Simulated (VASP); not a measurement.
Here is a VASP 6.6.1 calculation.

Contents of INCAR:

```
SYSTEM = LaP2Ru2
  PREC = Accurate
  ENCUT = 600
  EDIFF = 1E-6
  ISMEAR = 1
  SIGMA = 0.1
  LREAL = .False.
  LASPH = .True.
  NELM = 80
  ALGO = Normal
  ISIF = 3
  LWAVE = .False.
  LCHARG = .False.
  IBRION = 2
  NSW = 90
  EDIFFG = -0.01
  KPAR = 2
```

The input KPOINTS:

```
Automatic mesh
0
Gamma
  14 14 14
  0 0 0
```

Contents of POSCAR:

```
LaP2Ru2
1.0
   -2.0127148974      2.0127148974      5.4756243684
    2.0127148974     -2.0127148974      5.4756243684
    2.0127148974      2.0127148974     -5.4756243684
La P Ru
1 2 2
Direct
    0.0000000000      0.0000000000      0.0000000000
    0.6450897600      0.6450897600      0.0000000000
    0.3549102400      0.3549102400      0.0000000000
    0.7500000000      0.2500000000      0.5000000000
    0.2500000000      0.7500000000      0.5000000000
```

Potentials or basis: VASP PAW LDA potentials, release 64 (La, P, Ru_pv).

Run with:

```console
$ cat potpaw_LDA.64/La/POTCAR potpaw_LDA.64/P/POTCAR potpaw_LDA.64/Ru_pv/POTCAR > POTCAR
$ mpirun -np 2 vasp_std > vasp.out
```

Task: Estimate the band gap on the k mesh.

Result: None (metal or under the smearing width).

Task: What does it give for the space group after relaxing (to 0.05 Å)?

Result: I4/mmm (No. 139).

Stress tensor (GPa, compression positive):
```
 0.07  0.00  0.00
 0.00  0.07  0.00
 0.00  0.00 -0.02
```

The run has no spin-orbit coupling, so splittings on La are missing.

Cost: the LDA cell relaxation behind this (5 atoms in its input) took 1.9 h of wall time on 2 MPI ranks of Intel Xeon Platinum 8259CL (Skylake/Cascade Lake). The host was shared with other jobs, which can slow a run.
